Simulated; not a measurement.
## A sublattice moved along a line in ZnS

All numbers below come from DFT PBE, scalar-relativistic, plane waves, PAW. The runs took a 420 eV cutoff, a Γ-centred 12×12×4 mesh and Gaussian smearing (0.05 eV). No spin polarisation. Energies are free energies at this smearing, counted from the undisturbed cell; pressure is positive in compression.

The undisturbed cell (relaxed at this level):

```
CELL_PARAMETERS angstrom
3.84549 0.00000 0.00000
-1.92275 3.33029 0.00000
0.00000 0.00000 6.30533
ATOMIC_POSITIONS crystal
Zn 0.33333 0.66667 0.00522
Zn 0.66667 0.33333 0.50522
S 0.33333 0.66667 0.37978
S 0.66667 0.33333 0.87978
```

Every Zn atom is moved by x along the Cartesian unit vector (0.707, -0.707, 0.000); the cell and all other atoms stay fixed.

```
  x (Å)  ΔE (meV/cell)
-0.3000          526.9
-0.1500          125.0
 0.0000            0.0
 0.0750           30.8
 0.2250          287.5
 0.2625          396.9
```

Problem. Predict the pressure (GPa) at each point.

Solution.
| x (Å) | pressure (GPa) |
| --- | --- |
| -0.3000 | 2.9 |
| -0.1500 | 0.7 |
| 0.0000 | 0.0 |
| 0.0750 | 0.2 |
| 0.2250 | 1.6 |
| 0.2625 | 2.2 |

Cost: 6 runs of about 3.8 core-minutes in all, on Arm Neoverse V2 (shared hosts).